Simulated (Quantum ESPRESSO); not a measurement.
## TiW under changes of volume

One of the cells (16.055 Å³/atom); the others are scaled copies at fixed shape and fractional positions:

```
CELL_PARAMETERS angstrom
1.59373 -2.25463 0.00000
1.59373 2.25463 0.00000
0.00000 0.00000 4.46812
ATOMIC_POSITIONS crystal
W 0.50000 0.50000 0.50000
Ti 0.00000 0.00000 0.00000
```

The cell comes from a database or a generator and needn't be the stable form of this composition.

| Property | Result |
| --- | --- |
| Program | Quantum ESPRESSO 7.5 |
| Functional | PBEsol |
| Potentials or basis | GBRV 1.5 PBEsol |
| Cutoff | 762 eV |
| Density cutoff | 6095 eV |
| k mesh | 10 × 10 × 6 |
| Occupations | fermi-dirac, width 0.05 eV |
| Spin | no spin polarisation |

| volume (Å³/atom) | energy over the lowest point (meV/atom) | pressure (GPa) |
| --- | --- | --- |
| 15.092 | ? | ? |
| 15.413 | 1.86 | 3.2 |
| 15.734 | 0.00 | -1.2 |
| 16.055 | 6.51 | -5.2 |
| 16.376 | 20.63 | -8.8 |
| 16.697 | 41.67 | -12.1 |
| 17.018 | 68.99 | -15.1 |

**Question.** What does the run at 15.092 Å³/atom give?

**Answer.** Energy over the lowest point 12.94 meV/atom; pressure 8.1 GPa.

Worked out: A Birch-Murnaghan fit of order 3 (a polynomial in V^(-2/3)) to the other rows has its minimum at 15.64 Å³/atom with B0 = V·E''(V) = 209 GPa and B' = 3.7 at fixed shape and positions, which overstates the stiffness. It gives 12.94 meV/atom at 15.092 Å³/atom, against the run's 12.94, and -dE/dV = 8.0 GPa, against 8.1.

Energies are extrapolated to zero smearing.

Cost: 7 timed runs behind this (PBEsol single point; inputs of 2 atoms) took 23 to 30 s of wall time each (median 24 s), on 2 MPI ranks of Intel Xeon 6975P-C (Granite Rapids). Launch command: `OMP_NUM_THREADS=1 mpirun -n 2 pw.x -nk 2 -in pw.in > pw.out`. The hosts were shared, so the times are rough.
